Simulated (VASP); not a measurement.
# Find the fault: PbTe, band structure

PbTe, Fm-3m (no. 225), 2 atoms in the cell. TB-mBJ; PAW potentials Pb_d, Te (PBE set).

The run ends normally, but its results are wrong: gap on the path 2.7859 in place of 1.1203 eV; band energies at the path's corners off by up to 2.3005 eV.

The input:

INCAR.step1:
```
SYSTEM = TePb
  ISMEAR = 0
  SIGMA = 0.03
  LWAVE = .TRUE.
  LCHARG = .FALSE.
  NBANDS = 22
  PREC = Accurate
  LASPH = .TRUE.
  LREAL = .FALSE.
  ALGO = Normal
  EDIFF = 1E-6
  NELM = 93
  GGA_COMPAT = .FALSE.
  ENCUT = 110
  EFERMI = MIDGAP
  GGA = PE
```

INCAR.step2, as INCAR.step1 but for:
```
- LWAVE = .TRUE.
- GGA = PE
+ METAGGA = MBJ
+ LWAVE = .FALSE.
+ LMIXTAU = .TRUE.
+ ISTART = 1
```

KPOINTS:
```
Automatic mesh
0
Gamma
  5 5 5
  0 0 0
```

KPOINTS_OPT:
```
path GXWKGLUWLK,UX
12
line-mode
reciprocal
 0.0000000000  0.0000000000  0.0000000000  G
 0.5000000000  0.0000000000  0.5000000000  X

 0.5000000000  0.0000000000  0.5000000000  X
 0.5000000000  0.2500000000  0.7500000000  W

 0.5000000000  0.2500000000  0.7500000000  W
 0.3750000000  0.3750000000  0.7500000000  K

 0.3750000000  0.3750000000  0.7500000000  K
 0.0000000000  0.0000000000  0.0000000000  G

 0.0000000000  0.0000000000  0.0000000000  G
 0.5000000000  0.5000000000  0.5000000000  L

 0.5000000000  0.5000000000  0.5000000000  L
 0.6250000000  0.2500000000  0.6250000000  U

 0.6250000000  0.2500000000  0.6250000000  U
 0.5000000000  0.2500000000  0.7500000000  W

 0.5000000000  0.2500000000  0.7500000000  W
 0.5000000000  0.5000000000  0.5000000000  L

 0.5000000000  0.5000000000  0.5000000000  L
 0.3750000000  0.3750000000  0.7500000000  K

 0.6250000000  0.2500000000  0.6250000000  U
 0.5000000000  0.0000000000  0.5000000000  X
```

POSCAR:
```
TePb
1.0
    0.0000000000      3.2310000000      3.2310000000
    3.2310000000      0.0000000000      3.2310000000
    3.2310000000      3.2310000000      0.0000000000
Pb Te
1 1
Direct
    0.0000000000      0.0000000000      0.0000000000
    0.5000000000      0.5000000000      0.5000000000
```

Commands (each step's output is kept before the next begins):
```
cat potpaw_PBE.64/Pb_d/POTCAR potpaw_PBE.64/Te/POTCAR > POTCAR
cp INCAR.step1 INCAR
mpirun -np 1 vasp_std > vasp.out
cp INCAR.step2 INCAR
mpirun -np 1 vasp_std > vasp.out
```

## Answer

Cause: cutoff far too low.

Changes that mend it:
```
(all steps)
- ENCUT = 110
+ ENCUT = 280
```

The faulty run was also given a lower NELM, to keep it short.

The working inputs serve as the yardstick here. Their own meshes and cutoffs needn't be converged.

Wall times with 2 atoms in the input: TB-mBJ band structure (2 runs), 21 to 37 s each; TB-mBJ relaxation, 19 min. They ran on one MPI rank of Intel Xeon 6975P-C (Granite Rapids). Each time covers all that its run computed. The hosts were shared with other jobs.
